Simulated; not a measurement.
# ZnCdTe2: a trial structure relaxed, part 3 of 3

The task: take a trial cell of ZnCdTe2 to zero force and stress.

DFT PBE, scalar-relativistic, plane waves, PAW. Earlier steps stand in the parts before.

### Step 4. Relaxation on the finer mesh

The end of the coarse run is made exact in the group found at a tolerance of 0.06 Å and reduced to its primitive cell.

input.yaml reads:

```yaml
crystal:
  lattice:
    - [4.5292354667, 0.0, 0.0]
    - [0.0, 4.5292354667, 0.0]
    - [0.0, 0.0, 6.3888395287]
  atoms:
    - { symbol: Zn, position: [0.0, 0.0, 0.5] }
    - { symbol: Cd, position: [0.5, 0.5, 0.0] }
    - { symbol: Te, position: [0.0, 0.5, 0.7301076873] }
    - { symbol: Te, position: [0.5, 0.0, 0.2698923127] }
basis:
  ecutwfc: 420
kpoints:
  mp_grid: { grid: [6, 6, 4] }
hamiltonian:
  xc: pbe
scf:
  occupations: { method: gaussian, width: 0.02 }
output:
  forces: true
  stress: true
  eigenvalues: true
  write_density: true
  write_potential: true
  elf: true
  volumetric_format: npy
relax:
  adjacent_minimum: "off"
  f_tol: 0.01
  max_steps: 80
  cell: { stress_tol: 0.05 }
```

Started as:

```bash
$ dft run input.yaml --threads 1 --pin off --max-ram 2560MiB --backend cpu --events-out ev --progress --plain --runs-dir out
```

Log:

```text
Warning: RAYON_NUM_THREADS=1 ignored (pool sized by the plan → 1); use --threads N
Engine: dft, x86_64-unknown-linux-gnu
Pseudopotentials: kind: paw
Pseudopotential: Zn, paw, valence charge 12, recommended cutoff 420 eV (normal), Zn.paw
Pseudopotential: Cd, paw, valence charge 20, recommended cutoff 420 eV (normal), Cd.paw
Pseudopotential: Te, paw, valence charge 16, recommended cutoff 420 eV (normal), Te.paw
Functional definition: PBE
  parameter kappa = 0.804
  parameter beta = 0.06672455060314922
  exchange = pbe_x(kappa = kappa, mu = beta*pi^2/3)
  correlation = pbe_c(beta = beta)
Crystal: 4 atoms, lattice volume = 131.060 Å³
Basis set: ecut = 420 eV, 2541 PW (Γ), exchange–correlation on 64×64×90 points (8 copies of the dense FFT grid, shifted against one another)
Bands: 39, of which v1, the nominal top of the filled ones, is band 32 counted from 1 (31 counted from 0)
Symmetry: 8 space group operations
Space group: P-4m2 (ITA 115), of the structure as read, at distance tolerance 5.1e-5 Å
k-points: 30 of 144 (time reversal used)
Non-local potential: Zn, projectors of the file, l = 0: 2, l = 1: 2, l = 2: 3, l = 3: 1
Non-local potential: Cd, projectors of the file, l = 0: 3, l = 1: 2, l = 2: 2, l = 3: 1
Non-local potential: Te, projectors of the file, l = 0: 2, l = 1: 2, l = 2: 2, l = 3: 2
PAW form: soft (Blöchl's): semilocal exchange-correlation on the pseudo side does not see the compensation charge
PAW one-centre angular grid: Zn, 590 points (default); XC on 64 Gauss nodes
PAW one-centre angular grid: Cd, 590 points (default); XC on 64 Gauss nodes
PAW one-centre angular grid: Te, 590 points (default); XC on 64 Gauss nodes
Initial density: superposition of atomic densities (neutral atoms: chi_scale 0, normalization atom), corrected by the library's trained network
Initial wavefunctions: pseudopotential atomic-orbital guess
Functional: x = pbe(κ = 0.804, μ = 0.2195149727645171), c = pbe(β = 0.06672455060314922)
SCF iter   1: F=—  HF=-25535.215235 eV  |F-HF|=—  |Δ(HF+E_count)|=         —  Δρ=1.17e-3  dr2=3.82e-3  ethr=1.77e-3  ⟨swp⟩=7.7  Hψ=4974  notcnv=0
preconditioner: auto → Resta (q_TF=auto, 2.421 Å⁻¹)  ε∞=4.3  [insulator: Δε(μ)=0.717 eV  Ē_g=10.642 eV  σ=0.020 eV  W_gap=1.00  n_scr=36 (ndim 8)  ℏωp=19.5 eV  f_vac=0.165  D(μ)=0.00/eV (n_scr^D=0)  ε∞_Penn≈4.3]
SCF iter   2: F=—  HF=-25535.214867 eV  |F-HF|=—  |Δ(HF+E_count)|=   3.68e-4  Δρ=7.91e-4  dr2=1.60e-3  ethr=5.97e-6  ⟨swp⟩=2.0  Hψ=2099  notcnv=0  defer=55
SCF iter   3: F=—  HF=-25535.214972 eV  |F-HF|=—  |Δ(HF+E_count)|=   1.05e-4  Δρ=7.27e-4  dr2=3.61e-4  ethr=2.50e-6  ⟨swp⟩=2.0  Hψ=1808  notcnv=0  defer=55
SCF iter   4: F=—  HF=-25535.214778 eV  |F-HF|=—  |Δ(HF+E_count)|=   1.94e-4  Δρ=1.85e-4  dr2=7.71e-5  ethr=5.64e-7  ⟨swp⟩=2.0  Hψ=1435  notcnv=0  defer=55
SCF iter   5: F=—  HF=-25535.214748 eV  |F-HF|=—  |Δ(HF+E_count)|=   2.98e-5  Δρ=9.42e-5  dr2=2.05e-5  ethr=1.20e-7  ⟨swp⟩=2.0  Hψ=1608  notcnv=0  defer=55
SCF iter   6: F=—  HF=-25535.214771 eV  |F-HF|=—  |Δ(HF+E_count)|=   2.30e-5  Δρ=3.82e-5  dr2=2.16e-6  ethr=3.20e-8  ⟨swp⟩=2.0  Hψ=1654  notcnv=0  defer=55
SCF iter   7: F=—  HF=-25535.214774 eV  |F-HF|=—  |Δ(HF+E_count)|=   2.92e-6  Δρ=1.33e-5  dr2=2.49e-7  ethr=3.38e-9  ⟨swp⟩=2.0  Hψ=2044  notcnv=0  defer=55
SCF iter   8: F=-25535.214774 eV  HF=-25535.214774 eV  |F-HF|=2.51e-8  |Δ(HF+E_count)|=   3.95e-7  Δρ=4.09e-6  dr2=2.72e-8  ethr=1.56e-10  ⟨swp⟩=14.5  Hψ=8635  notcnv=0
SCF 1 converged in 8 iterations: F = -25535.214774 eV  dr2 = 2.72e-8
relax step   1: F+E_penalty+E_count = -25535.21477426 eV  Δ(F+E_penalty+E_count) = +0.000e0 eV  max|allowed force component| = 2.201e-3 eV/Å  Δτ_max = 0.0000 Å  P = -0.019 GPa  Ω = 131.060 Å³  (8 SCF iters, dr2 threshold 1.00e-7 eV, accepted)
Crystal: 4 atoms, lattice volume = 130.972 Å³
Initial density: handed on by an earlier stage of this run
Initial wavefunctions: those handed on with the density
iter 1 solved again at ethr=1.68e-7 eV; its pass at ethr=3.10e-3 eV (dr2=1.08e-4 eV) is discarded
SCF iter   1: F=—  HF=-25535.215445 eV  |F-HF|=—  |Δ(HF+E_count)|=         —  Δρ=1.78e-4  dr2=3.94e-5  ethr=1.68e-7  ⟨swp⟩=3.0  Hψ=6199  notcnv=0
preconditioner: auto → Resta (q_TF=auto, 2.421 Å⁻¹)  ε∞=4.4  [insulator: Δε(μ)=0.731 eV  Ē_g=10.636 eV  σ=0.020 eV  W_gap=1.00  n_scr=36 (ndim 8)  ℏωp=19.5 eV  f_vac=0.161  D(μ)=0.00/eV (n_scr^D=0)  ε∞_Penn≈4.4]
SCF iter   2: F=—  HF=-25535.215443 eV  |F-HF|=—  |Δ(HF+E_count)|=   1.70e-6  Δρ=1.11e-4  dr2=1.70e-5  ethr=6.16e-8  ⟨swp⟩=1.0  Hψ=1170  notcnv=0
SCF iter   3: F=—  HF=-25535.215446 eV  |F-HF|=—  |Δ(HF+E_count)|=   2.98e-6  Δρ=1.38e-5  dr2=1.97e-7  ethr=2.66e-8  ⟨swp⟩=2.0  Hψ=1710  notcnv=0
SCF iter   4: F=—  HF=-25535.215447 eV  |F-HF|=—  |Δ(HF+E_count)|=   2.58e-7  Δρ=1.08e-5  dr2=9.42e-8  ethr=8.38e-11  ⟨swp⟩=10.2  Hψ=8096  notcnv=0
SCF iter   5: F=-25535.215447 eV  HF=-25535.215447 eV  |F-HF|=1.16e-8  |Δ(HF+E_count)|=   9.46e-9  Δρ=3.65e-6  dr2=1.36e-8  ethr=8.38e-11  ⟨swp⟩=8.8  Hψ=6811  notcnv=0
SCF 2 converged in 5 iterations: F = -25535.215447 eV  dr2 = 1.36e-8
relax step   2: F+E_penalty+E_count = -25535.21544662 eV  Δ(F+E_penalty+E_count) = -6.724e-4 eV  max|allowed force component| = 6.956e-3 eV/Å  Δτ_max = 0.0014 Å  P = +0.007 GPa  Ω = 130.972 Å³  energy of the carried Pulay correction = +2.210e-5 eV  (5 SCF iters, dr2 threshold 5.36e-8 eV, accepted)
Crystal: 4 atoms, lattice volume = 130.995 Å³
Basis set: ecut = 420 eV, 2549 PW (Γ), exchange–correlation on 64×64×90 points (8 copies of the dense FFT grid, shifted against one another)
iter 1 solved again at ethr=1.20e-7 eV; its pass at ethr=3.10e-3 eV (dr2=7.70e-5 eV) is discarded
SCF iter   1: F=—  HF=-25535.215586 eV  |F-HF|=—  |Δ(HF+E_count)|=         —  Δρ=1.72e-4  dr2=3.44e-5  ethr=1.20e-7  ⟨swp⟩=3.0  Hψ=6162  notcnv=0
preconditioner: auto → Resta (q_TF=auto, 2.421 Å⁻¹)  ε∞=4.4  [insulator: Δε(μ)=0.724 eV  Ē_g=10.634 eV  σ=0.020 eV  W_gap=1.00  n_scr=36 (ndim 8)  ℏωp=19.5 eV  f_vac=0.161  D(μ)=0.00/eV (n_scr^D=0)  ε∞_Penn≈4.4]
SCF iter   2: F=—  HF=-25535.215575 eV  |F-HF|=—  |Δ(HF+E_count)|=   1.08e-5  Δρ=9.72e-5  dr2=1.27e-5  ethr=5.38e-8  ⟨swp⟩=1.0  Hψ=1188  notcnv=0
SCF iter   3: F=—  HF=-25535.215555 eV  |F-HF|=—  |Δ(HF+E_count)|=   1.99e-5  Δρ=5.52e-5  dr2=2.62e-6  ethr=1.98e-8  ⟨swp⟩=2.0  Hψ=1703  notcnv=0
SCF iter   4: F=—  HF=-25535.215554 eV  |F-HF|=—  |Δ(HF+E_count)|=   1.14e-6  Δρ=1.49e-5  dr2=2.45e-7  ethr=4.10e-9  ⟨swp⟩=2.0  Hψ=1485  notcnv=0
SCF iter   5: F=—  HF=-25535.215554 eV  |F-HF|=—  |Δ(HF+E_count)|=   9.40e-8  Δρ=4.87e-6  dr2=2.79e-8  ethr=3.83e-10  ⟨swp⟩=2.0  Hψ=1560  notcnv=0
SCF iter   6: F=-25535.215554 eV  HF=-25535.215554 eV  |F-HF|=1.90e-9  |Δ(HF+E_count)|=   4.22e-8  Δρ=1.44e-6  dr2=2.16e-9  ethr=2.31e-11  ⟨swp⟩=8.1  Hψ=6725  notcnv=0
SCF 3 converged in 6 iterations: F = -25535.215554 eV  dr2 = 2.16e-9
relax step   3: F+E_penalty+E_count = -25535.21555432 eV  Δ(F+E_penalty+E_count) = -1.077e-4 eV  max|allowed force component| = 1.444e-2 eV/Å  Δτ_max = 0.0026 Å  P = -0.005 GPa  Ω = 130.995 Å³  energy of the carried Pulay correction = +1.656e-5 eV  (6 SCF iters, dr2 threshold 1.48e-8 eV, accepted)
Crystal: 4 atoms, lattice volume = 130.993 Å³
iter 1 solved again at ethr=9.77e-9 eV; its pass at ethr=3.10e-3 eV (dr2=6.25e-6 eV) is discarded
SCF iter   1: F=—  HF=-25535.215604 eV  |F-HF|=—  |Δ(HF+E_count)|=         —  Δρ=7.90e-5  dr2=6.69e-6  ethr=9.77e-9  ⟨swp⟩=3.0  Hψ=5615  notcnv=0
preconditioner: auto → Resta (q_TF=auto, 2.421 Å⁻¹)  ε∞=4.4  [insulator: Δε(μ)=0.724 eV  Ē_g=10.635 eV  σ=0.020 eV  W_gap=1.00  n_scr=36 (ndim 8)  ℏωp=19.5 eV  f_vac=0.162  D(μ)=0.00/eV (n_scr^D=0)  ε∞_Penn≈4.4]
SCF iter   2: F=—  HF=-25535.215583 eV  |F-HF|=—  |Δ(HF+E_count)|=   2.14e-5  Δρ=3.77e-5  dr2=1.42e-6  ethr=9.77e-9  ⟨swp⟩=2.0  Hψ=2001  notcnv=0
SCF iter   3: F=—  HF=-25535.215583 eV  |F-HF|=—  |Δ(HF+E_count)|=   5.26e-8  Δρ=1.95e-5  dr2=3.01e-7  ethr=2.22e-9  ⟨swp⟩=2.4  Hψ=1875  notcnv=0
SCF iter   4: F=—  HF=-25535.215583 eV  |F-HF|=—  |Δ(HF+E_count)|=   8.12e-8  Δρ=6.06e-6  dr2=3.94e-8  ethr=4.71e-10  ⟨swp⟩=2.0  Hψ=1486  notcnv=0
SCF iter   5: F=-25535.215583 eV  HF=-25535.215583 eV  |F-HF|=2.96e-9  |Δ(HF+E_count)|=   2.83e-9  Δρ=1.89e-6  dr2=4.50e-9  ethr=2.04e-11  ⟨swp⟩=8.2  Hψ=6682  notcnv=0
SCF 4 converged in 5 iterations: F = -25535.215583 eV  dr2 = 4.50e-9
relax step   4: F+E_penalty+E_count = -25535.21558268 eV  Δ(F+E_penalty+E_count) = -2.836e-5 eV  max|allowed force component| = 3.127e-3 eV/Å  Δτ_max = 0.0023 Å  P = -0.002 GPa  Ω = 130.993 Å³  energy of the carried Pulay correction = +1.721e-5 eV  (5 SCF iters, dr2 threshold 1.30e-8 eV, accepted)
Initial wavefunctions: pseudopotential atomic-orbital guess (no wavefunctions were taken with the density)
iter 1 solved again at ethr=3.20e-7 eV; its pass at ethr=3.10e-3 eV (dr2=2.05e-4 eV) is discarded
SCF iter   1: F=—  HF=-25535.214568 eV  |F-HF|=—  |Δ(HF+E_count)|=         —  Δρ=1.34e-4  dr2=5.48e-7  ethr=3.20e-7  ⟨swp⟩=3.4  Hψ=8120  notcnv=0
SCF iter   2: F=—  HF=-25535.215293 eV  |F-HF|=—  |Δ(HF+E_count)|=   7.25e-4  Δρ=6.75e-5  dr2=1.36e-7  ethr=8.57e-10  ⟨swp⟩=2.6  Hψ=2076  notcnv=0
SCF iter   3: F=—  HF=-25535.215546 eV  |F-HF|=—  |Δ(HF+E_count)|=   2.53e-4  Δρ=6.45e-6  dr2=1.12e-8  ethr=2.12e-10  ⟨swp⟩=2.0  Hψ=1698  notcnv=0
SCF iter   4: F=—  HF=-25535.215548 eV  |F-HF|=—  |Δ(HF+E_count)|=   1.38e-6  Δρ=1.88e-6  dr2=1.78e-9  ethr=1.74e-11  ⟨swp⟩=2.0  Hψ=1507  notcnv=0
SCF iter   5: F=—  HF=-25535.215548 eV  |F-HF|=—  |Δ(HF+E_count)|=   1.05e-7  Δρ=4.49e-7  dr2=2.94e-10  ethr=2.77e-12  ⟨swp⟩=2.0  Hψ=1461  notcnv=0
SCF iter   6: F=—  HF=-25535.215548 eV  |F-HF|=—  |Δ(HF+E_count)|=   5.47e-9  Δρ=1.43e-7  dr2=5.57e-11  ethr=1.00e-12  ⟨swp⟩=2.0  Hψ=1404  notcnv=0
SCF iter   7: F=-25535.215548 eV  HF=-25535.215548 eV  |F-HF|=0.00e0  |Δ(HF+E_count)|=  1.67e-10  Δρ=4.82e-8  dr2=6.36e-12  ethr=1.00e-12  ⟨swp⟩=6.0  Hψ=5247  notcnv=0
SCF 5 converged in 7 iterations: F = -25535.215548 eV  dr2 = 6.36e-12
relax step   5: F+E_penalty+E_count = -25535.21554767 eV  Δ(F+E_penalty+E_count) = +3.501e-5 eV  max|allowed force component| = 3.101e-3 eV/Å  Δτ_max = 0.0000 Å  P = -0.002 GPa  Ω = 130.993 Å³  stress off target by 5.76e-3 GPa  SCF on the basis re-selected at this cell (its energy is not comparable with the rows above)  (7 SCF iters)
basis re-selected at this cell: Δ(F+E_penalty+E_count) = +3.501e-5 eV, ΔP = +0.000 GPa vs the last step (what re-selecting the basis moved, of the pressure what is left beyond the Pulay correction that the steps carried, after the strain that the cell walked since its last selection, with what the two solves' SCF thresholds leave and, on support functions, any second-order correction that the steps lacked; it is no measure of the basis error at this ecutwfc). This SCF's stress stands 5.76e-3 GPa from its target on what of the cell is left free (relax.cell.stress_tol is 5.00e-2 GPa) and its largest allowed force component is 3.10e-3 eV/Å (relax.f_tol is 1.00e-2 eV/Å): within both
SCF converged after 7 iterations
Free energy (F): -25535.215548 eV
Harris-Foulkes:  -25535.215548 eV  (|F-HF|=0.00e0)
Internal energy: -25535.215548 eV  (E = F + TS)
E sigma→0 (E₀):  -25535.215548 eV
Fermi energy:    6.993322 eV
--- Per-component energies (eV) ---
  E_band       = -1094.076399
  E_kinetic    = 995.421621
  E_local      = -8921.363297  (includes V_loc(G=0)·N_el)
  E_nonlocal   = 27.227008
  E_hartree    = 4491.901988
  E_xc         = -561.219639
  E_vxc        = -480.125064  (∫ρ·V_xc dr)
  E_paw        = -15236.968874  (= ΣΔE_a)
  E_vpaw       = -1699.040060  (= ΣTr[D̂ρ^β])
  E_aug_tail   = -0.000724  (compensation charges beyond the density's cutoff)
  E_ewald      = -6330.213630
  E_smearing   = -0.000000  (= −TS)
  E_closure    = 0.000000  (closes the sum)
  Σ components = -25535.215548   (vs F -25535.215548, Δ=0.00e0)
--- Forces (eV/Å), atoms counted from 1 ---
  atom   1  Zn    -0.00000000     0.00000000    -0.00000000
  atom   2  Cd     0.00000000     0.00000000    -0.00000000
  atom   3  Te     0.00000000     0.00000000    -0.00310086
  atom   4  Te     0.00000000    -0.00000000     0.00310086
  max |Σ_I F_I| component: 8.67e-17 eV/Å
--- Stress (GPa, compression-positive) ---
        0.000021      -0.000000      -0.000000
       -0.000000       0.000021      -0.000000
       -0.000000      -0.000000      -0.005756
  P = ⅓ Tr σ = -0.0019 GPa (-0.019 kbar)
--- Band table (eV; the first three rows and the last of 30) ---
  k-point 0: bands = ["-95.4414", "-56.5076", "-56.5076", "-56.4949", "-29.4114", "-29.4114", "-29.4093", "-29.4091", "-29.4017", "-29.4017", "-29.3969", "-29.3963", "-29.3963", "-29.3962", "-4.5823", "-3.8158", "-1.4909", "-1.4909", "-1.3746", "-1.3183", "-1.2905", "-0.0184", "-0.0184", "0.0541", "0.1277", "0.1601", "2.1896", "4.7460", "4.7460", "6.5261", "6.6310", "6.6310", "7.3552", "9.1098", "9.3002", "11.1860", "11.1860", "11.1899", "13.9260"]
  k-point 1: bands = ["-95.4414", "-56.5076", "-56.5076", "-56.4949", "-29.4114", "-29.4114", "-29.4093", "-29.4091", "-29.4017", "-29.4017", "-29.3969", "-29.3964", "-29.3964", "-29.3962", "-4.4962", "-3.9130", "-1.4917", "-1.4917", "-1.3781", "-1.3471", "-1.3183", "-0.0220", "-0.0220", "0.0438", "0.1022", "0.1277", "2.6882", "4.9373", "4.9373", "5.2721", "6.2735", "6.2735", "8.5622", "9.1493", "9.6722", "10.6484", "11.7672", "11.7672", "14.0173"]
  k-point 2: bands = ["-95.4414", "-56.5076", "-56.5076", "-56.4949", "-29.4114", "-29.4114", "-29.4092", "-29.4092", "-29.4017", "-29.4017", "-29.3968", "-29.3964", "-29.3964", "-29.3962", "-4.3605", "-4.0605", "-1.4926", "-1.4926", "-1.4134", "-1.3681", "-1.3182", "-0.0255", "-0.0255", "0.0188", "0.0778", "0.1276", "3.8113", "3.8656", "5.2986", "5.2986", "5.7679", "5.7679", "9.0895", "9.6108", "10.0726", "10.1649", "12.9437", "12.9437", "13.0681"]
  k-point 29: bands = ["-95.4414", "-56.5076", "-56.5076", "-56.4949", "-29.4121", "-29.4111", "-29.4083", "-29.4083", "-29.4022", "-29.4016", "-29.3969", "-29.3969", "-29.3956", "-29.3956", "-3.8357", "-3.8357", "-1.3979", "-1.3952", "-1.3353", "-1.1649", "-1.1649", "0.0300", "0.0586", "0.1083", "0.2238", "0.2238", "1.9515", "2.7493", "4.1521", "4.3355", "4.4393", "4.4393", "10.7094", "10.8477", "11.3752", "11.3752", "12.1451", "12.1451", "12.8395"]
--- Relaxed structure (4 steps of the walk, 4 accepted, 1 SCFs on fresh bases) ---
  F+E_penalty+E_count = -25535.21554767 eV   max|allowed force component| = 3.101e-3 eV/Å   (the final SCF, on the basis selected at the relaxed cell)
  cell:  # Å, volume = 130.9925 Å³
    - [4.510699021605825, 1.2879610284823047e-33, -2.5130623606343223e-18]
    - [1.2879610284823047e-33, 4.510699021605825, 1.043785083499201e-33]
    - [-3.544870269111171e-18, 1.4723401885276343e-33, 6.438115639774453]
  atoms:
    - { symbol: Zn, position: [2.744450170751811e-33, 4.890051427728129e-34, 0.5] }
    - { symbol: Cd, position: [0.5, 0.5, -8.485126035918774e-21] }
    - { symbol: Te, position: [-6.783438117212044e-21, 0.5, 0.73028094899092] }
    - { symbol: Te, position: [0.5, 5.740495154289544e-34, 0.26971905100908] }
```

It took 87 s on 1 thread of Intel Xeon at 2.70GHz, shared host; peak memory 0.47 GiB.

The steps of the relaxation:

```
step  E - E(step 1) (eV/cell)  largest force component (eV/Å)  pressure (GPa)  volume (Å³)
   1                   0.0000                          0.0022           -0.02       131.06
   2                  -0.0007                          0.0070            0.01       130.97
   3                  -0.0008                          0.0144           -0.01       131.00
   4                  -0.0008                          0.0031            0.00       130.99
   5                  -0.0008                          0.0031            0.00       130.99
```

Step 1 is the start. Step 5 repeats the geometry before it on a plane-wave basis chosen anew for that cell, so its energy need not be comparable with the rows above.

|  | before | after | change |
| --- | --- | --- | --- |
| a (Å) | 4.529 | 4.511 | -0.4 % |
| b (Å) | 4.529 | 4.511 | -0.4 % |
| c (Å) | 6.389 | 6.438 | +0.8 % |
| volume (Å³/atom) | 32.77 | 32.75 | -0.1 % |
| shortest distance (Å) | 2.700 | 2.699 | 0.0 % |
| space group (0.01 Å) | P-4m2 | P-4m2 | same |

Forces and stress were held to the start's 8 operations: a distortion of lower symmetry was not tested.

Density in a lattice plane of the grid's cell (edges 4.51 and 6.44 Å, at 0.000 of the third edge), which holds Zn and Te.

Values in e/Å³, 12 rows by 8 columns:
```
 0.00  0.01  0.01  0.02  0.03  0.02  0.01  0.01
 0.03  0.02  0.01  0.01  0.01  0.01  0.01  0.02
 0.08  0.05  0.02  0.01  0.01  0.01  0.02  0.05
 0.19  0.14  0.05  0.02  0.01  0.02  0.05  0.14
 3.72  0.81  0.13  0.05  0.04  0.05  0.13  0.81
41.34  2.89  0.24  0.16  0.16  0.16  0.24  2.89
 3.72  0.83  0.34  0.51  0.72  0.51  0.34  0.83
 0.19  0.22  0.45  2.43  8.74  2.43  0.45  0.22
 0.08  0.11  0.43  4.58 15.54  4.58  0.43  0.11
 0.03  0.06  0.24  0.97  2.96  0.97  0.24  0.06
 0.00  0.02  0.09  0.24  0.35  0.24  0.09  0.02
 0.03  0.01  0.03  0.07  0.09  0.07  0.03  0.01
```
Columns run along the first of these edges and rows up along the second, over one cell in 8 and 12 even steps from the bottom left corner. Atoms in the plane (fractional): Zn at (0.00, 0.50), Te at (0.50, 0.27).

ELF in the same plane.

Ten even steps from '0' (0.00) to '9' (0.68):
```
0000001222100000
0000000000000000
0000000000000000
1000000000000000
1111000000000111
2221100000001122
2222210000012222
1122221111122221
0012234444432210
0002357888753200
0012599989995210
1124898767898421
2237986323689732
2359973000379953
1369863010368963
1158875212578851
0136887656788631
0014789888987410
0002468999864200
0000134565431000
```
Columns run along the first of these edges and rows up along the second, over one cell in 16 and 20 even steps from the bottom left corner. Atoms in the plane (fractional): Zn at (0.00, 0.50), Te at (0.50, 0.27).

Both are smooth fields of the valence electrons: close to the nuclei they are not physical.

The highest ELF values outside the cores: 0.71 on the Te–Zn line, 1.2 Å from Te; 0.69 beside Te, off the lines to its neighbours, 1.3 Å from Te.

### Step 5. Changing settings: mp_grid.grid [2, 2, 1], preconditioner none

input.yaml reads:

```yaml
crystal:
  lattice:
    - [4.5106990216, 0.0, 0.0]
    - [0.0, 4.5106990216, 0.0]
    - [0.0, 0.0, 6.4381156398]
  atoms:
    - { symbol: Zn, position: [0.0, 0.0, 0.5] }
    - { symbol: Cd, position: [0.5, 0.5, 0.0] }
    - { symbol: Te, position: [0.0, 0.5, 0.730280949] }
    - { symbol: Te, position: [0.5, 0.0, 0.269719051] }
basis:
  ecutwfc: 420
kpoints:
  mp_grid: { grid: [2, 2, 1] }
hamiltonian:
  xc: pbe
scf:
  occupations: { method: gaussian, width: 0.02 }
  mixing: { preconditioner: none }
output:
  forces: true
  eigenvalues: true
  stress: true
```

Started as:

```bash
$ dft run input.yaml --threads 1 --pin off --max-ram 2560MiB --backend cpu --events-out ev --progress --plain --runs-dir out
```

Log, cut to the lines that bear on the results:

```text
Warning: RAYON_NUM_THREADS=1 ignored (pool sized by the plan → 1); use --threads N
[...]
Pseudopotentials: kind: paw
Pseudopotential: Zn, paw, valence charge 12, recommended cutoff 420 eV (normal), Zn.paw
Pseudopotential: Cd, paw, valence charge 20, recommended cutoff 420 eV (normal), Cd.paw
Pseudopotential: Te, paw, valence charge 16, recommended cutoff 420 eV (normal), Te.paw
Functional definition: PBE
[...]
Crystal: 4 atoms, lattice volume = 130.993 Å³
[...]
Fermi energy:    7.079627 eV
[...]
--- Forces (eV/Å), atoms counted from 1 ---
  atom   1  Zn     0.00000000     0.00000000     0.00000000
  atom   2  Cd    -0.00000000     0.00000000     0.00000000
  atom   3  Te     0.00000000     0.00000000    -0.19128672
  atom   4  Te     0.00000000     0.00000000     0.19128672
[...]
--- Stress (GPa, compression-positive) ---
        1.458674       0.000000       0.000000
        0.000000       1.458674       0.000000
        0.000000       0.000000       0.806451
  P = ⅓ Tr σ = 1.2413 GPa (12.413 kbar)
--- Band table (eV) ---
[...]
```

Wall time 1.5 s (1 thread of Intel Xeon at 2.70GHz, shared host); peak memory 0.37 GiB.

| run | ending | energy change | pressure (GPa) | gap (eV) | force (eV/Å) | cycles | time |
| --- | --- | --- | --- | --- | --- | --- | --- |
| step 4 | converged | 0 | 0.0 | 0.72 | 0.00 | - | 87 s |
| variant | converged | +243.6 meV/atom | 1.2 | 0.66 | 0.19 | 8 | 1.5 s |

Changing the k-point mesh and mixing moves the energy by +243.6 meV/atom, and the pressure goes from 0.0 to 1.2 GPa, the gap on the mesh goes from 0.72 to 0.66 eV and the largest force goes from 0.00 to 0.19 eV/Å. Sampling errors of the energy have no fixed sign. Of the settings changed, the mesh is the one that moves energies this far. A gap read on a mesh depends on which points the mesh holds, and a coarse mesh shifts the density too. These settings are too coarse to quote as the system's properties.

### Step 6. Outcome

This closing draws on all 3 parts. Changes of volume or cell count from the first structure of part 1.

| quantity | value |
| --- | --- |
| symmetry at the end (tolerance 0.02 Å) | space group P-4m2 (No. 115) |
| conventional cell | a = 4.511 Å, b = 4.511 Å, c = 6.438 Å, α = 90.00°, β = 90.00°, γ = 90.00° |
| volume | 32.75 Å³/atom |
| energy over the elements | -0.45 eV/atom |
| gap on the mesh | 0.72 eV |

The space group P-4m2 (No. 115) is kept, and the volume per atom grows by 21.5 % from the first guess. It lies below the elements, which doesn't yet make it stable: competing phases were not computed in this session. No finished test with a distortion of lower symmetry is shown, so the end may be a saddle point. Spin-orbit coupling is left out, which matters for the bands of Te.
